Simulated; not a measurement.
# AlClO: band gap under strain

Aim: follow the gap of the published phase of AlClO through these states: +1.7 % shear in the xy plane. The table at the end shows which levels were run.

Code: an electronic-structure code. PAW datasets, plane waves. Computed at 0 K without zero-point motion; spin polarisation is off.

### 1 Starting point

The unstrained cell was relaxed with r2SCAN+rVV10; in each strained cell the atoms were relaxed again with r2SCAN+rVV10. Names of k-points are those of the unstrained zone, where strain can split equivalent points. First state: +1.7 % shear in the xy plane.

It is monoclinic, P2/c (No. 13); a = 3.143 Å, b = 7.784 Å, c = 4.747 Å, β = 130.5° in the conventional setting, 14.72 Å³ an atom. Around Al lie 4 O at 1.86–1.98 Å and 2 Cl at 2.29 Å; around Cl lie 2 Al at 2.29 Å; around O lie 4 Al at 1.86–1.98 Å.

Coordinates:

```cif
data_structure
_symmetry_space_group_name_H-M 'P2/c'
_symmetry_Int_Tables_number 13
_cell_length_a 3.1427
_cell_length_b 7.7841
_cell_length_c 4.7467
_cell_angle_alpha 90.000
_cell_angle_beta 130.482
_cell_angle_gamma 90.000
_cell_volume 88.32
loop_
_atom_site_label
_atom_site_type_symbol
_atom_site_symmetry_multiplicity
_atom_site_Wyckoff_symbol
_atom_site_fract_x
_atom_site_fract_y
_atom_site_fract_z
_atom_site_occupancy
Al1 Al 2 f 0.50000 0.89438 0.25000 1
Cl1 Cl 2 e 0.00000 0.67959 0.25000 1
O1 O 2 e 0.00000 0.04961 0.25000 1
```

From earlier runs on the unstrained cell: PBE 5.86 eV, r2SCAN 6.70 eV, HSE06 7.41 eV; a = 3.143 Å, b = 3.611 Å, c = 7.784 Å.

### 2 +1.7 % shear in the xy plane: PBE

Input file input.yaml:

```yaml
crystal:
  lattice:
    - [3.1425607253, 0.0265546381, 0.0]
    - [0.0305111268, 3.610784237, 0.0]
    - [0.0, 0.0, 7.78405495]
  atoms:
    - { symbol: Al, position: [0.0, 0.5, 0.1056178872] }
    - { symbol: Al, position: [0.5, 0.0, 0.8943821128] }
    - { symbol: Cl, position: [0.5, 0.5, 0.3204123505] }
    - { symbol: Cl, position: [0.0, 0.0, 0.6795876495] }
    - { symbol: O, position: [0.5, 0.5, 0.9503858997] }
    - { symbol: O, position: [0.0, 0.0, 0.0496141003] }
kpoints:
  mp_grid: { grid: [8, 8, 4] }
  band_path:
    path:
      - [0.0, 0.0, 0.0]
      - [0.5, 0.0, 0.0]
      - [0.5, 0.5, 0.0]
      - [0.0, 0.5, 0.0]
      - [0.0, 0.0, 0.5]
      - [0.5, 0.0, 0.5]
      - [0.5, 0.5, 0.5]
      - [0.0, 0.5, 0.5]
      - [0.421875, 0.0, -0.5]
    npoints: 1
hamiltonian:
  xc: pbe
scf:
  occupations: { method: fermi_dirac, width: 0.02 }
  n_extra_bands: 5
output:
  forces: true
  stress: true
  eigenvalues: true
```

Command:

```console
$ dft run input.yaml --threads 4 --pin off --max-ram 4608MiB --backend cpu --events-out ev --progress --plain --runs-dir out
```

After this run come: +1.7 % shear in the xy plane: r2SCAN; +1.7 % shear in the xy plane: HSE06.

What does the calculation give?

**Answer**, as computed:

Least gap in eV (negative: overlap), with the change from the unstrained cell in brackets:

```
                       state  volume change (%)           PBE        r2SCAN         HSE06
+1.7 % shear in the xy plane               -0.0  5.86 (+0.00)  6.70 (+0.00)  7.41 (+0.00)
```

The HSE06 gap hardly moves: by 0.004 eV at most. PBE and HSE06 differ by 1.56 eV on the unstrained gap, and by at most 0.00 eV on its change.

Wall-clock times with 6 atoms in the input: PBE single point (2 runs), 5.1 to 6.6 s each; r2SCAN single point (2 runs), 12 to 17 s each; HSE06 single point (2 runs), 62 to 69 s each. They ran on 4 threads of Arm Neoverse N1. The times give a sense of scale, and aren't a controlled comparison. The hosts were shared with other jobs. The program was a development build.
